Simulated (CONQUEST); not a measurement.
# GeSe (Fm-3m) in CONQUEST: notebook, part 2 of 2

CONQUEST 1.3. The steps go on from the part before.

**4. Density of states, LDA-VWN**

Contents of Conquest_input:

```
IO.Title GeSe
IO.Coordinates coords.dat
IO.FractionalAtomicCoords T
IO.Iprint 2
IO.Iprint_init 1
General.NumberOfSpecies 2
General.PseudopotentialType hamann
General.FunctionalType -1007
General.DifferentFunctional T
AtomMove.TypeOfRun static
AtomMove.FullStress T
Grid.GridCutoff 80
DM.SolutionMethod diagon
Diag.MPMesh T
Diag.GammaCentred T
Diag.MPMeshX 4
Diag.MPMeshY 4
Diag.MPMeshZ 3
Diag.kT 0.00734986
minE.SCTolerance 1e-6
Diag.SmearingType 1
Diag.MPOrder 2
SC.MaxIters 100
IO.AtomChargeOutput T
IO.writeDOS T
IO.write_proj_DOS T
%block ChemicalSpeciesLabel
1 78.960 Se
2 72.610 Ge
%endblock
```

Contents of coords.dat:

```
    7.5055258733     0.0000000000     0.0000000000
    0.0000000000     7.5055258733     0.0000000000
    0.0000000000     0.0000000000    10.6144164833
4
  0.0000000000   0.0000000000   0.5000000000 1 T T T
  0.5000000000   0.5000000000   0.0000000000 1 T T T
  0.0000000000   0.0000000000   0.0000000000 2 T T T
  0.5000000000   0.5000000000   0.5000000000 2 T T T
```

Contents of Conquest_input (lines added for PostProcessCQ):

```
Process.Job pdos
Process.min_DOS_E -0.6173
Process.max_DOS_E 0.1827
Process.sigma_DOS 0.002
Process.n_DOS 501
Process.pDOS_l_resolved T
```

Potentials or basis: PseudoDojo NC LDA, DZ, grid cutoff 80 Ha.

Command:

```sh
Conquest
PostProcessCQ   # after the lines are added to Conquest_input
```

The program printed:

```text
Simulation cell dimensions:     7.5055 a0 x     7.5055 a0 x    10.6144 a0

      Atomic coordinates (a0)
         Atom         X         Y         Z  Species
            1    0.0000    0.0000    5.3072        1
            2    3.7528    3.7528    0.0000        1
            3    0.0000    0.0000    0.0000        2
            4    3.7528    3.7528    5.3072        2

         Monkhorst-Pack mesh:   4 x   4 x   3 gamma-centred
        This calculation includes non-local pseudopotentials,
         with a maximum core radius of      7.01066423

    Job title: GeSe
    Job to be run: static calculation

    Ground state search:
      Support functions represented with PAO basis
      1:1 PAO to SF mapping
      Non-spin-polarised electrons
      Solving for the K matrix using diagonalisation
      Using order  2 Methfessel-Paxton smearing

    Integration grid size:     32 x   32 x   48

    Integration grid spacing:  0.235 a0 x 0.235 a0 x 0.221 a0

    Number of species:  2
    --------------------------------------------------------
    |   #  mass (au)  Charge (e)  SF Rad (a0)  NSF  Label  |
    --------------------------------------------------------
    |   1     78.960      16.000        6.802   13  Se     |
    |   2     72.610      14.000        7.271   13  Ge     |
    --------------------------------------------------------
          SCF tolerance:                 0.00000100
          SCF iterations:               100

    LibXC version:  6. 2. 2
    Using the LDA functional Slater exchange
    Using the LDA functional Vosko, Wilk & Nusair (VWN5)

           radial cut-off to be used is taken to be max PAO cut-off radius for this species:    6.366323

           greatest ang. mom. for making density from PAOs:  2

           radial cut-off to be used is taken to be max PAO cut-off radius for this species:    7.010664

           greatest ang. mom. for making density from PAOs:  2
    Minimum blocs/proc is      768. Maximum blocs/proc is      768
    set_atom_dens: In set_atomic_density, electrons :      60.000000000000
 matrix_size & matrix_size_padH =           52          52

    Screened ion int: energy:    -325.771070382170 Ha

    new_SC_potl: Starting.  Tolerance:  0.10000E-05

    PulayMixSC: Starting Pulay mixing, A_up =  0.500 A_dn =  0.500
    PulayMixSC: Spin non-polarised calculation.
          Harris-Foulkes Energy            :      -420.814604826398067 Ha
          GroundState Energy (kT --> 0)    :      -420.814562261868787 Ha
          Free Energy (E-TS)               :      -420.814548073692322 Ha
          DFT Total Energy                 :      -420.797174944366759 Ha
          Total number of electrons        :        60.000000000000114
    PulayMixSC: Pulay iteration     1 residual:              0.79136E-03
          Harris-Foulkes Energy            :      -420.807652574541976 Ha
          GroundState Energy (kT --> 0)    :      -420.807627509921986 Ha
          Free Energy (E-TS)               :      -420.807619155048656 Ha
          DFT Total Energy                 :      -420.806221015402002 Ha
          Total number of electrons        :        60.000018283409574
    PulayMixSC: Pulay iteration     2 residual:              0.29743E-03
          Harris-Foulkes Energy            :      -420.807051125819441 Ha
          GroundState Energy (kT --> 0)    :      -420.807022603645180 Ha
          Free Energy (E-TS)               :      -420.807013096253797 Ha
          DFT Total Energy                 :      -420.806980131656644 Ha
          Total number of electrons        :        60.000025595918530
    PulayMixSC: Pulay iteration     3 residual:              0.11263E-03
          Harris-Foulkes Energy            :      -420.806993775701585 Ha
          GroundState Energy (kT --> 0)    :      -420.806965949231255 Ha
          Free Energy (E-TS)               :      -420.806956673741183 Ha
          DFT Total Energy                 :      -420.806992458179934 Ha
          Total number of electrons        :        60.000035293344020
    PulayMixSC: Pulay iteration     4 residual:              0.97181E-05
          Harris-Foulkes Energy            :      -420.806993601210479 Ha
          GroundState Energy (kT --> 0)    :      -420.806965579381142 Ha
          Free Energy (E-TS)               :      -420.806956238771363 Ha
          DFT Total Energy                 :      -420.806993086965520 Ha
          Total number of electrons        :        60.000034591322901
    PulayMixSC: Pulay iteration     5 residual:              0.41063E-05
          Harris-Foulkes Energy            :      -420.806993006764515 Ha
          GroundState Energy (kT --> 0)    :      -420.806965078893768 Ha
          Free Energy (E-TS)               :      -420.806955769603519 Ha
          DFT Total Energy                 :      -420.806993006756556 Ha
          Total number of electrons        :        60.000035454427213
    PulayMixSC: Pulay iteration     6 residual:              0.46214E-07
    PulayMixSC: Reached SCF tolerance of  0.46214E-07 after      6 iterations
      | Number of electrons      =        60.000035
      |* band energy as 2Tr[K.H] =       -67.502385389694638 Ha
      |  screened ion-ion energy =      -325.771070382169910 Ha
      |  Ha correction           =         0.297482829301723 Ha
      |  XC correction           =       -27.831020215212270 Ha
      | GS Energy with kT -> 0   =      -420.806965078893768 Ha
      | Free Energy as E-TS      =      -420.806955769603519 Ha
      |* Harris-Foulkes energy   =      -420.806993006764515 Ha
      |* DFT total energy        =      -420.806993006756556 Ha
      |  estimated accuracy      =        -0.000000000007958 Ha
    get_E_and_F: Change in energy during last step of electronic optimisation:  0.59445E-06

    BIBLIOGRAPHY: Please consider citing the following references in the conquest.bib file

    CONQUEST:         Bowler2002pt, Miyazaki2004, Nakata2020
    Basis:            Bowler2019
    DM:               Bowler:2006xr
    Pseudopotentials: Hamann2013, Bowler2019
    XC references from LibXC:
      P. A. M. Dirac.,  Math. Proc. Cambridge Philos. Soc. 26, 376 (1930)

    Warnings written to file Conquest_warnings; please check
```

DOS.dat:

```text
# Spin 1
# Original Fermi-level:     -4.55302 eV
# DOS shifted relative to Fermi-level
#  Energy (eV)     DOS (/eV)    Local iDOS
     -12.46226       0.00000       0.00000
     -12.41785       0.00000       0.00000
     -12.37344       0.00000       0.00000
     -12.32903       0.00000       0.00000
     -12.28462       0.00000       0.00000
     -12.24021       0.00000       0.00000
[... 493 lines left out ...]
       9.69782       0.00000      28.00000
       9.74223       0.00000      28.00000
&
```

Results:

```yaml
Free_energy: -11450.7406 eV
Mulliken_charges: Se -0.34; Ge +0.34 e
```

States per cell in windows of 0.5 eV (zero at the Fermi level; states under -8 eV left out):
```
from (eV)  total  Ge_p  Se_p  Ge_s  Se_s  Ge_d  Se_d
     -8.0   1.06  0.01  0.22  0.74  0.10  0.00  0.00
     -7.5   0.30  0.00  0.04  0.22  0.04  0.00  0.00
     -7.0   0.26  0.00  0.04  0.18  0.04  0.00  0.00
     -6.5   0.19  0.04  0.09  0.04  0.01  0.00  0.00
     -6.0   0.33  0.13  0.20  0.00  0.00  0.00  0.00
     -5.5   0.38  0.14  0.20  0.03  0.01  0.00  0.00
     -5.0   0.70  0.28  0.41  0.02  0.00  0.00  0.00
     -4.5   1.28  0.47  0.77  0.03  0.01  0.00  0.00
     -4.0   1.07  0.37  0.68  0.02  0.00  0.00  0.00
     -3.5   1.63  0.50  1.09  0.03  0.00  0.00  0.00
     -3.0   0.95  0.27  0.65  0.02  0.00  0.00  0.00
     -2.5   1.35  0.35  0.90  0.09  0.01  0.00  0.00
     -2.0   2.29  0.46  1.69  0.13  0.01  0.00  0.00
     -1.5   0.02  0.00  0.02  0.00  0.00  0.00  0.00
     -1.0   1.17  0.20  0.81  0.16  0.00  0.00  0.00
     -0.5   0.74  0.15  0.47  0.12  0.01  0.00  0.00
      0.0   0.00  0.00  0.00  0.00  0.00  0.00  0.00
      0.5   0.31  0.26  0.04  0.01  0.00  0.00  0.00
      1.0   0.49  0.46  0.02  0.00  0.00  0.00  0.00
      1.5   1.46  1.31  0.14  0.02  0.01  0.00  0.00
      2.0   0.47  0.36  0.09  0.01  0.00  0.00  0.00
      2.5   2.06  1.56  0.48  0.03  0.02  0.00  0.00
      3.0   0.54  0.40  0.15  0.00  0.01  0.00  0.00
      3.5   1.60  1.14  0.46  0.01  0.02  0.00  0.00
      4.0   0.69  0.47  0.21  0.01  0.00  0.00  0.00
      4.5   0.95  0.66  0.28  0.01  0.00  0.00  0.00
      5.0   1.36  0.90  0.45  0.01  0.00  0.00  0.00
      5.5   0.92  0.62  0.30  0.00  0.00  0.00  0.00
      6.0   0.67  0.45  0.22  0.00  0.00  0.00  0.00
      6.5   0.36  0.23  0.13  0.00  0.00  0.00  0.00
      7.0   0.12  0.08  0.05  0.00  0.00  0.00  0.00
      7.5   0.00  0.00  0.00  0.00  0.00  0.00  0.00
```

Caveat: the atomic basis is small; Mulliken charges move with the basis; this odd mesh misses L, where the gap lies, so gap, dielectric constants and Born charges aren't listed; the basis of atomic orbitals isn't converged, which shifts pressures, moduli and gaps.

**5. For comparison**

An earlier run on the cell as given: functional PBE; potentials or basis PseudoDojo NC PBE, DZP, grid cutoff 120 Ha; k mesh 7 × 7 × 5; occupations fermi-dirac, width 0.05 eV; no spin polarisation.

- Pressure: 2.4 GPa
- Mulliken charges: Se -0.34; Ge +0.34 e
